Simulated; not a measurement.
Input for the program (plane-wave DFT, PAW):

```yaml
crystal:
  lattice:
    - [0.0, 3.5600939038, 3.5600939038]
    - [3.5600939038, 0.0, 3.5600939038]
    - [3.5600939038, 3.5600939038, 0.0]
  atoms:
    - { symbol: Li, position: [0.5, 0.5, 0.5] }
    - { symbol: Li, position: [0.75, 0.75, 0.75] }
    - { symbol: Pt, position: [0.125, 0.125, 0.125] }
    - { symbol: Pt, position: [0.625, 0.125, 0.125] }
    - { symbol: Pt, position: [0.125, 0.125, 0.625] }
    - { symbol: Pt, position: [0.125, 0.625, 0.125] }
basis:
  ecutwfc: 420
kpoints:
  mp_grid: { grid: [8, 8, 8] }
hamiltonian:
  xc: pbesol
scf:
  occupations: { method: gaussian, width: 0.1 }
output:
  forces: true
  stress: true
  eigenvalues: true
```

Launched with
```bash
dft run input.yaml --threads 1 --pin off --max-ram 2560MiB --backend cpu --events-out ev --progress --plain --runs-dir out
```

Level of theory: DFT PBEsol, scalar-relativistic, plane waves, PAW.

Abridged output:

```
Pseudopotentials: kind: paw
Pseudopotential: Li, paw, valence charge 3, recommended cutoff 420 eV (normal)
Pseudopotential: Pt, paw, valence charge 18, recommended cutoff 420 eV (normal)
Functional definition: PBEsol
Crystal: 6 atoms, lattice volume = 90.243 Å³
Basis set: ecut = 420 eV, 1807 PW (Γ), exchange–correlation on 72×72×72 points (8 copies of the dense FFT grid, shifted against one another)
Bands: 47, of which v1, the nominal top of the filled ones, is band 39 counted from 1 (38 counted from 0)
Symmetry: 48 space group operations
Space group: Fd-3m (ITA 227), of the structure as read, at distance tolerance 4.5e-5 Å
k-points: 29 of 512
Initial density: superposition of atomic densities (neutral atoms: chi_scale 0, normalization atom), corrected by the library's trained network
Initial wavefunctions: pseudopotential atomic-orbital guess
Functional: x = pbesol(κ = 0.804, μ = 0.12345679), c = pbesol(β = 0.046)
SCF iter   1: F=—  HF=-49943.016204 eV  |F-HF|=—  |Δ(HF+E_count)|=         —  Δρ=7.97e-3  dr2=3.89e-2  ethr=1.77e-3  ⟨swp⟩=6.0  Hψ=4847  notcnv=0  defer=13
SCF iter   2: F=—  HF=-49943.009481 eV  |F-HF|=—  |Δ(HF+E_count)|=   6.72e-3  Δρ=4.12e-3  dr2=1.23e-2  ethr=4.99e-5  ⟨swp⟩=1.7  Hψ=1742  notcnv=0  defer=14
SCF iter   3: F=—  HF=-49943.005970 eV  |F-HF|=—  |Δ(HF+E_count)|=   3.51e-3  Δρ=6.02e-4  dr2=5.84e-4  ethr=1.58e-5  ⟨swp⟩=2.0  Hψ=1758  notcnv=0  defer=14
SCF iter   4: F=—  HF=-49943.005808 eV  |F-HF|=—  |Δ(HF+E_count)|=   1.62e-4  Δρ=1.90e-4  dr2=7.49e-5  ethr=7.48e-7  ⟨swp⟩=2.1  Hψ=1910  notcnv=0  defer=14
SCF iter   5: F=—  HF=-49943.005796 eV  |F-HF|=—  |Δ(HF+E_count)|=   1.15e-5  Δρ=7.76e-5  dr2=1.17e-5  ethr=9.60e-8  ⟨swp⟩=2.1  Hψ=1602  notcnv=0  defer=14
SCF iter   6: F=—  HF=-49943.005793 eV  |F-HF|=—  |Δ(HF+E_count)|=   3.03e-6  Δρ=2.70e-5  dr2=9.12e-7  ethr=1.50e-8  ⟨swp⟩=2.1  Hψ=1586  notcnv=0  defer=14
SCF iter   7: F=-49943.005793 eV  HF=-49943.005793 eV  |F-HF|=2.82e-9  |Δ(HF+E_count)|=   1.06e-7  Δρ=5.59e-6  dr2=2.14e-8  ethr=1.28e-10  ⟨swp⟩=7.5  Hψ=5436  notcnv=0
SCF 1 converged in 7 iterations: F = -49943.005793 eV  dr2 = 2.14e-8
SCF converged after 7 iterations
Free energy (F): -49943.005793 eV
Harris-Foulkes:  -49943.005793 eV  (|F-HF|=2.82e-9)
Internal energy: -49942.990848 eV  (E = F + TS)
E sigma→0 (E₀):  -49942.998320 eV
Entropy (-TS):   -0.014945 eV (-2.491 meV/atom)
Fermi energy:    15.740104 eV
--- Per-component energies (eV) ---
  E_band       = -1150.169881
  E_kinetic    = 2614.133730
  E_local      = -9533.661394  (includes V_loc(G=0)·N_el)
  E_nonlocal   = 745.282031
  E_hartree    = 3732.524413
  E_xc         = -1069.312112
  E_vxc        = -1245.945154  (∫ρ·V_xc dr)
  E_paw        = -37307.921714  (= ΣΔE_a)
  E_vpaw       = -1195.021790  (= ΣTr[D̂ρ^β])
  E_aug_tail   = 0.000913  (compensation charges beyond the density's cutoff)
  E_ewald      = -9125.184639
  E_core_change = 1.147925  (= ΣΔE_core)
  E_smearing   = -0.014945  (= −TS)
--- Forces (eV/Å), atoms counted from 1 ---
  atom   1  Li     0.00000000     0.00000000     0.00000000
  atom   2  Li     0.00000000     0.00000000     0.00000000
  atom   3  Pt     0.00000000     0.00000000     0.00000000
  atom   4  Pt     0.00000000     0.00000000     0.00000000
  atom   5  Pt     0.00000000     0.00000000     0.00000000
  atom   6  Pt     0.00000000     0.00000000     0.00000000
--- Stress (GPa, compression-positive) ---
       18.407533       0.000000       0.000000
        0.000000      18.407533       0.000000
        0.000000       0.000000      18.407533
  P = ⅓ Tr σ = 18.4075 GPa (184.075 kbar)
--- Band table (eV; the first three rows and the last of 29) ---
  k-point 0: bands = ["-82.6760", "-82.5878", "-82.5878", "-82.5878", "-37.8993", "-37.1558", "-37.1558", "-37.1558", "-36.8139", "-36.8139", "-36.5533", "-36.5533", "-36.5533", "-36.4382", "-36.4382", "-36.4382", "-29.0632", "-29.0508", "5.5538", "8.8937", "8.8937", "8.8937", "9.0198", "10.3025", "10.3025", "10.8264", "10.8264", "10.8264", "14.7450", "14.7450", "14.7450", "14.7879", "14.7879", "14.7879", "15.0436", "15.0436", "17.3090", "17.4798", "17.4798", "17.4798", "17.7410", "17.7410", "17.7410", "20.9459", "20.9459", "22.6925", "22.6925"]
  k-point 1: bands = ["-82.6735", "-82.5903", "-82.5878", "-82.5878", "-37.8733", "-37.1578", "-37.1458", "-37.1458", "-36.8080", "-36.8080", "-36.5807", "-36.5578", "-36.5578", "-36.4506", "-36.4506", "-36.4382", "-29.0628", "-29.0512", "5.7209", "8.9417", "9.0124", "9.0124", "9.1410", "10.3726", "10.3726", "10.8357", "10.9390", "10.9390", "14.2856", "14.5680", "14.5680", "14.6878", "14.6878", "14.7751", "14.9184", "14.9184", "16.5191", "16.6912", "16.6912", "17.5862", "17.7409", "18.3411", "18.3411", "20.7896", "20.7896", "23.0166", "23.0166"]
  k-point 2: bands = ["-82.6668", "-82.5971", "-82.5878", "-82.5878", "-37.8047", "-37.1645", "-37.1211", "-37.1211", "-36.7885", "-36.7885", "-36.6509", "-36.5768", "-36.5768", "-36.4783", "-36.4783", "-36.4382", "-29.0617", "-29.0521", "6.1605", "9.1124", "9.3067", "9.3067", "9.4814", "10.5955", "10.5955", "10.8813", "11.2985", "11.2985", "13.2733", "13.8189", "13.8189", "14.4790", "14.4790", "14.7444", "14.8125", "14.8436", "14.8436", "15.6814", "15.6814", "17.7406", "17.8660", "18.6704", "18.6704", "20.9031", "20.9031", "23.5444", "23.5444"]
  k-point 28: bands = ["-82.6321", "-82.6321", "-82.5879", "-82.5879", "-37.4519", "-37.4519", "-37.0016", "-37.0016", "-36.7734", "-36.7734", "-36.6911", "-36.6911", "-36.5694", "-36.5694", "-36.5220", "-36.5220", "-29.0568", "-29.0568", "8.6153", "8.6153", "10.1975", "10.1975", "11.0794", "11.0794", "11.2641", "11.2641", "11.8693", "11.8693", "12.2667", "12.2667", "12.3857", "12.3857", "13.3998", "13.3998", "13.8041", "13.8041", "14.5703", "14.5703", "15.4620", "15.4620", "16.8053", "16.8053", "20.8680", "20.8680", "23.1546", "23.1546", "26.2458"]
```

The calculation finished and met its thresholds.

The run took 3.5 s on 1 thread of Intel(R) Xeon(R) 6975P-C (Granite Rapids), with other jobs on the host, peak memory 0.42 GiB.

Spin–orbit coupling is left out, which can shift energies with elements as heavy as these.